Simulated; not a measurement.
## Cr2B3: competing structures

All numbers below come from DFT PBE, scalar-relativistic, plane waves, PAW. Settings: cutoff 420 eV, Γ-centred meshes no coarser than 0.19 Å⁻¹ for metals and 0.3 Å⁻¹ for insulators (2π included), Gaussian smearing.

All energies are static (0 K, no zero-point motion). Larger cells and other orderings weren't all tried, so the list isn't exhaustive. The k mesh leaves about 4 meV/atom of noise in metals. Magnetic atoms first started from parallel or listed moments, and other orders weren't tried. A dash marks a run without spin. The functional can misorder magnetic and non-magnetic phases.

```json
{"#": "1", "started from": "database cell", "space group": "Cmcm (No. 63)", "atoms": "10", "V (Å³/atom)": "7.8", "ΔE (meV/atom)": "0", "gap on mesh (eV)": "0.00", "net m per atom / largest site m (μB)": "-"}
{"#": "2", "started from": "A-type sesquioxide type, changed", "space group": "P-3m1 (No. 164)", "atoms": "5", "V (Å³/atom)": "8.8", "ΔE (meV/atom)": "711", "gap on mesh (eV)": "0.00", "net m per atom / largest site m (μB)": "-"}
{"#": "3", "started from": "sites of a reported Mg3P2 cell", "space group": "Pn-3m (No. 224)", "atoms": "10", "V (Å³/atom)": "10.5", "ΔE (meV/atom)": "1356", "gap on mesh (eV)": "0.00", "net m per atom / largest site m (μB)": "0.33 / 0.80"}
```

The lowest structure: Space group Cmcm (No. 63), orthorhombic, a = 2.934 Å, b = 18.147 Å, c = 2.945 Å. Cr on Wyckoff site c (2 atoms of the primitive cell) has 12 B at 2.25–2.35 Å; Cr on Wyckoff site c (2 atoms of the primitive cell) is coordinated by 7 B at 2.11–2.26 Å; B on Wyckoff site c (2 atoms of the primitive cell) is coordinated by 3 B at 1.70–1.73 Å; around B on Wyckoff site c (2 atoms of the primitive cell) lie 3 B at 1.73–1.77 Å, 2 Cr at 2.11 Å and 4 Cr at 2.25 Å; B on Wyckoff site c (2 atoms of the primitive cell) is coordinated by 2 B at 1.77 Å. Its energy against the elements is -0.43 eV/atom. Energies over the elements count from the lowest elemental structures computed at the same level, with no empirical corrections.

```xyz
10
Lattice="1.4668 -9.0733 0.0000 1.4668 9.0733 0.0000 0.0000 0.0000 2.9447" Properties=species:S:1:pos:R:3 pbc="T T T"
Cr    1.4668    1.3026    2.2085
Cr    1.4668   -1.3026    0.7362
Cr    1.4668   -3.6783    2.2085
Cr    1.4668    3.6783    0.7362
B     1.4668    8.6441    2.2085
B     1.4668   -8.6441    0.7362
B     1.4668    6.9150    2.2085
B     1.4668   -6.9150    0.7362
B     1.4668   -5.9392    2.2085
B     1.4668    5.9392    0.7362
```

The second: Space group P-3m1 (No. 164), trigonal, a = 3.528 Å, c = 4.102 Å. Cr is coordinated by 5 B at 2.04–2.06 Å and 3 B at 2.25 Å; B on Wyckoff site a (1 atom of the primitive cell) is coordinated by 6 Cr at 2.25 Å and 6 B at 2.31 Å; around B on Wyckoff site d (2 atoms of the primitive cell) lie 5 Cr at 2.04–2.06 Å and 3 B at 2.31 Å.

Timing: 7 of the runs behind this (inputs of 2 to 12 atoms) took 0.82 s to 3.8 min of wall time each (median 35 s), on 1 to 8 threads of various Arm Neoverse and Intel Xeon processors (where recorded). Launch command of the longest: `dft run input.yaml --threads 1 --pin off --max-ram 2560MiB --backend cpu --events-out ev --progress --plain --runs-dir out`. Some hosts were shared, so the times are rough. The program was a development build.
